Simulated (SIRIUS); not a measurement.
# CuNi (R-3m) in SIRIUS: reference runs

How does CuNi come out in PBEsol? The cell is run as given, and energy against volume gives the equilibrium volume and stiffness.

All numbers are computed with SIRIUS 7.12.0; they aren't measurements. Logs are shortened: lines on timing, memory, paths and dates and some standing lists are left out, and cuts for length are marked. The log counts tension as positive stress, the text compression.

## Step 1: Starting point

It takes space group R-3m (No. 166, trigonal). Conventional cell: a = 2.478 Å, b = 2.478 Å, c = 12.215 Å, α = 90.00°, β = 90.00°, γ = 120.00°. Cu (site symmetry -3m) has 6 Cu at 2.48 Å and 6 Ni at 2.49 Å as nearest neighbours. Ni (site symmetry -3m) has 6 Ni at 2.48 Å and 6 Cu at 2.49 Å as nearest neighbours.

The cell comes from a database or a generator and needn't be the stable form of this composition.

## Step 2: Single point, PBEsol, collinear spin, ferromagnetic start

sirius.json

```json
{
  "control": {
    "processing_unit": "cpu",
    "std_evp_solver_name": "lapack",
    "gen_evp_solver_name": "lapack",
    "verbosity": 2,
    "print_forces": true,
    "ortho_rf": true,
    "use_second_variation": true,
    "rmt_max": 3.0,
    "num_bands_to_print": 24,
    "save_wf": true
  },
  "parameters": {
    "electronic_structure_method": "full_potential_lapwlo",
    "xc_functionals": ["XC_GGA_X_PBE_SOL", "XC_GGA_C_PBE_SOL"],
    "core_relativity": "dirac",
    "valence_relativity": "iora",
    "num_fv_states": 34,
    "smearing": "fermi_dirac",
    "smearing_width": 0.0018374661,
    "pw_cutoff": 20,
    "gk_cutoff": 3.91,
    "lmax_apw": 10,
    "lmax_rho": 8,
    "lmax_pot": 8,
    "num_mag_dims": 1,
    "auto_rmt": 0,
    "ngridk": [12, 12, 12],
    "shiftk": [0, 0, 0],
    "num_dft_iter": 80,
    "energy_tol": 1e-07,
    "density_tol": 1e-05,
    "use_symmetry": true
  },
  "settings": {"tol_ne": 1e-10},
  "iterative_solver": {"type": "exact"},
  "mixer": {"type": "anderson", "beta": 0.4, "max_history": 8},
  "unit_cell": {
    "lattice_vectors": [
      [2.3413436502, 1.3517753867, 7.6940514064],
      [-2.3413436502, 1.3517753867, 7.6940514064],
      [0.0, -2.7035507734, 7.6940514064]
    ],
    "atom_types": ["Cu", "Ni"],
    "atom_files": {"Cu": "Cu.json", "Ni": "Ni.json"},
    "atoms": {"Cu": [[0.0, 0.0, 0.0, 0.0, 0.0, 0.6]], "Ni": [[0.5, 0.5, 0.5, 0.0, 0.0, 1.0]]}
  }
}
```

Cu.json

```json
{
  "name": "copper",
  "symbol": "Cu",
  "number": 29,
  "mass": 63.546,
  "rmin": 1e-06,
  "rmt": 2.25,
  "nrmt": 800,
  "rinf": 15.61,
  "core": "1s2s2p",
  "valence": [
    {"basis": [{"enu": 0.08, "dme": 0, "n": 0, "auto": 0}, {"enu": 0.08, "dme": 1, "n": 0, "auto": 0}]},
    {"l": 0, "n": 1, "basis": [{"enu": 0.18, "dme": 0, "n": 0, "auto": 0}]},
    {"l": 1, "n": 2, "basis": [{"enu": 0.18, "dme": 0, "n": 0, "auto": 0}]},
    {"l": 2, "n": 3, "basis": [{"enu": 0.18, "dme": 0, "n": 0, "auto": 0}]},
    {"l": 3, "n": 4, "basis": [{"enu": 0.18, "dme": 0, "n": 0, "auto": 0}]}
  ],
  "lo": [
    {"l": 0, "basis": [{"enu": 0.18, "dme": 0, "n": 0, "auto": 0}, {"enu": 0.18, "dme": 1, "n": 0, "auto": 0}]},
    {
      "l": 0,
      "basis": [{"enu": -3.8259, "dme": 0, "n": 3, "auto": 1}, {"enu": -3.8259, "dme": 1, "n": 3, "auto": 1}]
    },
    {
      "l": 0,
      "basis": [{"enu": -3.8259, "dme": 1, "n": 3, "auto": 1}, {"enu": 0.18, "dme": 0, "n": 0, "auto": 0}]
    },
    {"l": 0, "basis": [{"enu": 0.18, "dme": 0, "n": 0, "auto": 0}, {"enu": 3.3405, "dme": 0, "n": 0, "auto": 0}]},
    {"l": 1, "basis": [{"enu": 0.18, "dme": 0, "n": 0, "auto": 0}, {"enu": 0.18, "dme": 1, "n": 0, "auto": 0}]},
    {
      "l": 1,
      "basis": [{"enu": -2.2853, "dme": 0, "n": 3, "auto": 1}, {"enu": -2.2853, "dme": 1, "n": 3, "auto": 1}]
    },
    {
      "l": 1,
      "basis": [{"enu": -2.2853, "dme": 1, "n": 3, "auto": 1}, {"enu": 0.18, "dme": 0, "n": 0, "auto": 0}]
    },
    {"l": 1, "basis": [{"enu": 0.18, "dme": 0, "n": 0, "auto": 0}, {"enu": 3.8146, "dme": 0, "n": 0, "auto": 0}]},
    {"l": 2, "basis": [{"enu": 0.18, "dme": 0, "n": 0, "auto": 0}, {"enu": 0.18, "dme": 1, "n": 0, "auto": 0}]},
    {"l": 2, "basis": [{"enu": 0.18, "dme": 1, "n": 0, "auto": 0}, {"enu": 0.18, "dme": 2, "n": 0, "auto": 0}]},
    {"l": 2, "basis": [{"enu": 0.18, "dme": 0, "n": 0, "auto": 0}, {"enu": 3.2615, "dme": 0, "n": 0, "auto": 0}]},
    {"l": 3, "basis": [{"enu": 0.18, "dme": 0, "n": 0, "auto": 0}, {"enu": 0.18, "dme": 1, "n": 0, "auto": 0}]},
    {"l": 3, "basis": [{"enu": 0.18, "dme": 0, "n": 0, "auto": 0}, {"enu": 3.617, "dme": 0, "n": 0, "auto": 0}]}
  ],
  "free_atom": [... radial grid and density of the free atom, the start of the SCF ...]
}
```

Ni.json

```json
{
  "name": "nickel",
  "symbol": "Ni",
  "number": 28,
  "mass": 58.6934,
  "rmin": 1e-06,
  "rmt": 2.25,
  "nrmt": 800,
  "rinf": 14.89,
  "core": "1s2s2p",
  "valence": [
    {"basis": [{"enu": 0.08, "dme": 0, "n": 0, "auto": 0}, {"enu": 0.08, "dme": 1, "n": 0, "auto": 0}]},
    {"l": 0, "n": 1, "basis": [{"enu": 0.18, "dme": 0, "n": 0, "auto": 0}]},
    {"l": 1, "n": 2, "basis": [{"enu": 0.18, "dme": 0, "n": 0, "auto": 0}]},
    {"l": 2, "n": 3, "basis": [{"enu": 0.1691, "dme": 0, "n": 0, "auto": 0}]},
    {"l": 3, "n": 4, "basis": [{"enu": 0.18, "dme": 0, "n": 0, "auto": 0}]}
  ],
  "lo": [
    {"l": 0, "basis": [{"enu": 0.18, "dme": 0, "n": 0, "auto": 0}, {"enu": 0.18, "dme": 1, "n": 0, "auto": 0}]},
    {
      "l": 0,
      "basis": [{"enu": -3.6566, "dme": 0, "n": 3, "auto": 1}, {"enu": -3.6566, "dme": 1, "n": 3, "auto": 1}]
    },
    {
      "l": 0,
      "basis": [{"enu": -3.6566, "dme": 1, "n": 3, "auto": 1}, {"enu": 0.18, "dme": 0, "n": 0, "auto": 0}]
    },
    {"l": 0, "basis": [{"enu": 0.18, "dme": 0, "n": 0, "auto": 0}, {"enu": 3.3405, "dme": 0, "n": 0, "auto": 0}]},
    {"l": 1, "basis": [{"enu": 0.18, "dme": 0, "n": 0, "auto": 0}, {"enu": 0.18, "dme": 1, "n": 0, "auto": 0}]},
    {
      "l": 1,
      "basis": [{"enu": -2.2209, "dme": 0, "n": 3, "auto": 1}, {"enu": -2.2209, "dme": 1, "n": 3, "auto": 1}]
    },
    {
      "l": 1,
      "basis": [{"enu": -2.2209, "dme": 1, "n": 3, "auto": 1}, {"enu": 0.18, "dme": 0, "n": 0, "auto": 0}]
    },
    {"l": 1, "basis": [{"enu": 0.18, "dme": 0, "n": 0, "auto": 0}, {"enu": 3.8146, "dme": 0, "n": 0, "auto": 0}]},
    {
      "l": 2,
      "basis": [{"enu": 0.1691, "dme": 0, "n": 0, "auto": 0}, {"enu": 0.1691, "dme": 1, "n": 0, "auto": 0}]
    },
    {
      "l": 2,
      "basis": [{"enu": 0.1691, "dme": 1, "n": 0, "auto": 0}, {"enu": 0.1691, "dme": 2, "n": 0, "auto": 0}]
    },
    {
      "l": 2,
      "basis": [{"enu": 0.1691, "dme": 0, "n": 0, "auto": 0}, {"enu": 3.2505, "dme": 0, "n": 0, "auto": 0}]
    },
    {"l": 3, "basis": [{"enu": 0.18, "dme": 0, "n": 0, "auto": 0}, {"enu": 0.18, "dme": 1, "n": 0, "auto": 0}]},
    {"l": 3, "basis": [{"enu": 0.18, "dme": 0, "n": 0, "auto": 0}, {"enu": 3.617, "dme": 0, "n": 0, "auto": 0}]}
  ],
  "free_atom": [... radial grid and density of the free atom, the start of the SCF ...]
}
```

sirius_start.json

```json
{
  "control": {
    "processing_unit": "cpu",
    "std_evp_solver_name": "lapack",
    "gen_evp_solver_name": "lapack",
    "verbosity": 1,
    "print_forces": false,
    "ortho_rf": true,
    "use_second_variation": true,
    "rmt_max": 3.0,
    "num_bands_to_print": 24,
    "save_wf": false
  },
  "parameters": {
    "electronic_structure_method": "full_potential_lapwlo",
    "xc_functionals": ["XC_LDA_X", "XC_LDA_C_PW"],
    "core_relativity": "dirac",
    "valence_relativity": "iora",
    "num_fv_states": 34,
    "smearing": "fermi_dirac",
    "smearing_width": 0.0055123983,
    "pw_cutoff": 20,
    "gk_cutoff": 3.13,
    "lmax_apw": 10,
    "lmax_rho": 8,
    "lmax_pot": 8,
    "num_mag_dims": 1,
    "auto_rmt": 0,
    "ngridk": [5, 5, 5],
    "shiftk": [0, 0, 0],
    "num_dft_iter": 30,
    "energy_tol": 0.01,
    "density_tol": 0.05,
    "use_symmetry": true
  },
  "settings": {"tol_ne": 1e-10},
  "iterative_solver": {"type": "exact"},
  "mixer": {"type": "anderson", "beta": 0.4, "max_history": 8},
  "unit_cell": {
    "lattice_vectors": [
      [2.3413436502, 1.3517753867, 7.6940514064],
      [-2.3413436502, 1.3517753867, 7.6940514064],
      [0.0, -2.7035507734, 7.6940514064]
    ],
    "atom_types": ["Cu", "Ni"],
    "atom_files": {"Cu": "Cu.json", "Ni": "Ni.json"},
    "atoms": {"Cu": [[0.0, 0.0, 0.0, 0.0, 0.0, 0.6]], "Ni": [[0.5, 0.5, 0.5, 0.0, 0.0, 1.0]]}
  }
}
```

Potentials or basis: all-electron FP-LAPW, apw+lo standard.

The run is started by

```sh
$ OMP_NUM_THREADS=1 sirius.scf --input=sirius_start.json --output=start.json
$ OMP_NUM_THREADS=1 sirius.scf --input=sirius.json --output=output.json --task=1
```

Output:

```text
[info] SIRIUS version : 7.12.0
[info] number of MPI ranks           : 1
[info] MPI grid                      : 1 1
[info] maximum number of OMP threads : 1
[fft] FFT context for density and potential
[fft] =====================================
[fft]   plane wave cutoff                     : 20
[fft]   grid size                             : 54 54 54   total : 157464
[fft]   grid limits                           : -26 27   -26 27   -26 27
[fft]   number of G-vectors within the cutoff : 19723
[fft]   number of G-shells                    : 1902
[fft] FFT context for coarse grid
[fft] =====================================
[fft]   plane wave cutoff                     : 7.82
[fft]   grid size                             : 24 24 24   total : 13824
[fft]   grid limits                           : -11 12   -11 12   -11 12
[fft]   number of G-vectors within the cutoff : 1183
[fft]   number of G-shells                    : 141
[unit cell] lattice vectors
[unit cell]   a1 :       2.3413436502      1.3517753867      7.6940514064
[unit cell]   a2 :      -2.3413436502      1.3517753867      7.6940514064
[unit cell]   a3 :       0.0000000000     -2.7035507734      7.6940514064
[unit cell] reciprocal lattice vectors
[unit cell]   b1 :       1.3417904942      0.7746831031      0.2722096581
[unit cell]   b2 :      -1.3417904942      0.7746831031      0.2722096581
[unit cell]   b3 :      -0.0000000000     -1.5493662061      0.2722096581
[unit cell] unit cell volume :       146.10868443 [a.u.^3]
[unit cell] 1/sqrt(omega)    :         0.08272980
[unit cell] MT volume        :        95.42587685 (65.31%)
[unit cell] IT volume        :        50.68280758 (34.69%)
[unit cell] number of atom types : 2
[unit cell] type id : 0 symbol : Cu mt_radius :   2.250000 num_atoms : 1
[unit cell] type id : 1 symbol : Ni mt_radius :   2.250000 num_atoms : 1
[unit cell] total number of atoms : 2
[unit cell] number of symmetry classes : 2
[unit cell] atom id  type id  class id             position                      vector_field
[unit cell] ------------------------------------------------------------------------------------------
[unit cell]      0        0        0      0.00000   0.00000   0.00000      0.00000   0.00000   0.60000
[unit cell]      1        1        1      0.50000   0.50000   0.50000      0.00000   0.00000   1.00000
[unit cell] atom id         position (Cartesian, a.u.)
[... 541 lines left out ...]
[diagonalize] ik:  188   -3.855655   -3.493211   -2.294934   -2.291965   -2.291965   -2.042389   -2.042389   -2.038155   -0.002142    0.020111    0.149406    0.165078    0.165078    0.194326    0.197192    0.197192    0.215163    0.215163    0.258289    0.258289    0.776501    0.790030    1.143313    1.146790
[diagonalize]            -3.855195   -3.488317   -2.294432   -2.291548   -2.291548   -2.037025   -2.037025   -2.034530   -0.002277    0.020512    0.149709    0.165390    0.165390    0.197565    0.197603    0.197603    0.220022    0.220022    0.261955    0.261955    0.776692    0.791043    1.143168    1.146627
[generate_core_charge_density] atom class : 0
[generate_core_charge_density]   n,l,k : 1 0 1  energy :        -324.56667152
[generate_core_charge_density]   n,l,k : 2 0 1  energy :         -38.66574579
[generate_core_charge_density]   n,l,k : 2 1 1  energy :         -33.84149211
[generate_core_charge_density]   n,l,k : 2 1 2  energy :         -33.08932090
[generate_core_charge_density] atom class : 1
[generate_core_charge_density]   n,l,k : 1 0 1  energy :        -300.87298172
[... 55 lines left out ...]
[find] valence_eval_sum               :     -36.51866208
[find] core_eval_sum                  :   -1781.49882329
[find] kinetic energy                 :    3224.85576687
[find] enuc                           :   -3832.35552045
[find] <rho|V^{XC}>                   :    -168.53127953
[find] <rho|E^{XC}>                   :    -128.58111558
[find] <mag|B^{XC}>                   :      -0.00000000
[find] <rho|V^{H}>                    :   -4874.34197272
[find] smearing (-TS)                 :      -0.00043580
[find] SCF correction                 :      -0.00000268
[find] Total energy                   :   -3173.25185819 (Ha),   -6346.50371639 (Ry)
[find] Free energy (E-TS)             :   -3173.25229400 (Ha),   -6346.50458799 (Ry)
[find] band gap (eV)                  :       0.00000000
[find] Efermi                         :       0.28445699
[find] iteration : 14, RMS (target) : 1.6655e-06 (1.0000e-05) , energy difference (target) : -3.6612e-09 (1.0000e-07)
[find] converged after 15 SCF iterations!
[find] Charges and magnetic moments
[find] --------------------------------------------------------------------------------
[find] atom      charge    core leakage                 moment                |moment|
[find] --------------------------------------------------------------------------------
[find]    0   28.052701    8.370884e-14  [  0.00000,   0.00000,   0.00000]    0.000000
[find]    1   27.039377    2.748440e-13  [  0.00000,   0.00000,  -0.00000]    0.000002
[find] total core leakage    : 3.58552882e-13
[find] interstitial charge   : 1.907921
[find] interstitial moment   : [  0.00000,   0.00000,   0.00000], magnitude : 0.000001
[find] total charge          : 56.999998
[find] total moment          : [  0.00000,   0.00000,  -0.00000], magnitude : 0.000000
[find] Energy
[find] --------------------------------------------------------------------------------
[find] valence_eval_sum               :     -36.51866208
[find] core_eval_sum                  :   -1781.49882329
[find] kinetic energy                 :    3224.85576687
[find] enuc                           :   -3832.35552045
[find] <rho|V^{XC}>                   :    -168.53127953
[find] <rho|E^{XC}>                   :    -128.58111558
[find] <mag|B^{XC}>                   :      -0.00000000
[find] <rho|V^{H}>                    :   -4874.34197272
[find] smearing (-TS)                 :      -0.00043580
[find] SCF correction                 :      -0.00000268
[find] Total energy                   :   -3173.25185819 (Ha),   -6346.50371639 (Ry)
[find] Free energy (E-TS)             :   -3173.25229400 (Ha),   -6346.50458799 (Ry)
[find] band gap (eV)                  :       0.00000000
[find] Efermi                         :       0.28445699
[ground_state]
[ground_state] ==== total Forces in Ha/bohr =====
[ground_state] atom:    0, force:       0.0000000      0.0000000      0.0000000
[ground_state] atom:    1, force:       0.0000000      0.0000000      0.0000000
[ground_state] ==== contribution from density =====
[ground_state] atom:    0, force:       0.0000000      0.0000000      0.0000000
[ground_state] atom:    1, force:       0.0000000      0.0000000      0.0000000
[ground_state] ==== contribution from Hartree potential =====
[ground_state] atom:    0, force:       0.0000000      0.0000000      0.0000000
[ground_state] atom:    1, force:       0.0000000      0.0000000      0.0000000
[ground_state] ==== contribution from IBS =====
[ground_state] atom:    0, force:       0.0000000      0.0000000      0.0000000
[ground_state] atom:    1, force:       0.0000000      0.0000000      0.0000000
```

It took 5.1 min on 1 thread of Arm Neoverse V1, shared host; peak memory 1 GiB.

Results:

* Free energy: -86348.5938 eV
* Band gap on the k mesh: none (metal or under the smearing width)
* Net moment: 0.00 μB per cell
* All electrons inside the program's atomic spheres: Cu 28.05; Ni 27.04 (radii Cu 2.25, Ni 2.25 bohr)

[end of part 1 of 5]
